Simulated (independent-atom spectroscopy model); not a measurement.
Simulated primary fluorescence of a thick homogeneous sample (Sherman equation, xraylib cascade cross sections); no secondary enhancement or detector response. Only a fixed set of main lines is modelled (Kα, Kβ; from Sc Lℓ, Lη, Lα, Lβ1-4,6,15, Lγ1-3; from Gd Mα and Mβ, which are rough), and Siegbahn partners within 80 eV are merged at their weighted mean. Lines under 1 keV or 0.3 % are left out. Conditions: 15 keV photons, incidence 45°, take-off 45° from the surface.

Task: Every element of the compound shows at least one peak. Which elements are present, and in what ratio?

```tsv
energy (keV)	relative intensity
2.984	0.52
8.041	35.8
8.905	5.7
11.208	100.0
12.494	17.5
12.652	0.98
```

Result: CuAgSe. Assignments: 2.984 Ag Lα1,2, 8.041 Cu Kα1,2, 8.905 Cu Kβ1,3, 11.208 Se Kα1,2, 12.494 Se Kβ1,3, 12.652 Se Kβ2. In a thick sample the intensity ratios also depend on absorption in the matrix, so the composition follows only by matching a full calculation.
